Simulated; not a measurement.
**CoCu2SnS4: which magnetic order is lowest?**

```yaml
crystal:
  lattice:
    - [-5.39560, 5.39560, 10.78900]
    - [2.69780, -2.69780, 5.39450]
    - [2.69780, 2.69780, -5.39450]
  atoms:
    - { symbol: Co, position: [0.00000, 0.00000, 0.00000] }
    - { symbol: Cu, position: [0.37500, 0.25000, 0.50000] }
    - { symbol: Cu, position: [0.12500, 0.75000, 0.50000] }
    - { symbol: Sn, position: [0.25000, 0.50000, 0.00000] }
    - { symbol: S, position: [0.18765, 0.37530, 0.48420] }
    - { symbol: S, position: [0.31235, 0.10890, 0.00000] }
    - { symbol: S, position: [0.44555, 0.89110, 0.51580] }
    - { symbol: S, position: [0.05445, 0.62470, 0.00000] }
    - { symbol: Co, position: [0.50000, 0.00000, 0.00000] }
    - { symbol: Cu, position: [0.87500, 0.25000, 0.50000] }
    - { symbol: Cu, position: [0.62500, 0.75000, 0.50000] }
    - { symbol: Sn, position: [0.75000, 0.50000, 0.00000] }
    - { symbol: S, position: [0.68765, 0.37530, 0.48420] }
    - { symbol: S, position: [0.81235, 0.10890, 0.00000] }
    - { symbol: S, position: [0.94555, 0.89110, 0.51580] }
    - { symbol: S, position: [0.55445, 0.62470, 0.00000] }
```

All energies were calculated with an electronic-structure code (PBE; 420 eV; 3×6×6 Γ-centred mesh; fermi-dirac occupations of width 0.050 eV). The atoms are fixed and numbered as listed; spin is collinear, without spin-orbit coupling.

Different starts of the self-consistent cycle ended in different solutions. Their moments in μB:

| state | Co1 | Co9 | other atoms together | size of the net moment a cell |
| --- | --- | --- | --- | --- |
| A | 2.12 | 2.12 | 0.98 | 5.90 |
| B | 0.00 | 0.00 | 0.00 | 0.00 |
| C | 2.09 | -2.09 | 0.00 | 0.00 |

Site moments are taken in small spheres that don't touch (radius about 0.4 of the atom's shortest bond), so those of the magnetic atoms read low, and they needn't add up to the net moment. State B was run without spin polarisation.

Question: What is the order in energy at zero smearing?

Answer: State C (antiparallel, compensated) is lowest; A (parallel moments) lies 5.8 meV above it, B (without moments) lies 104 meV above it, all counted an atom of the cell.

Question: How much does the cell gain by forming moments?

Answer: 104 meV an atom of the cell, or 832 meV for each Co atom, against state B, which has none. A run without spin would miss this and give wrong energies and forces. That state isn't the paramagnet, which keeps its moments, so this is no ordering energy.

The cell is that of a Crystallography Open Database entry, unchanged but doubled along one cell vector so that moments can oppose.

Caveats: only orders that fit this cell and collinear spins were tried, so the true order may need a larger cell or canted moments; atoms and cell are not relaxed, and each state would relax in its own way; semilocal functionals without U often misplace the states of 3d oxides, halides and chalcogenides; the k mesh is coarse, so differences of a few meV are uncertain where a state is a metal; one start a pattern, so a lower state of the same pattern may exist; the atoms stand off equilibrium, with forces up to 0.7 eV/Å.
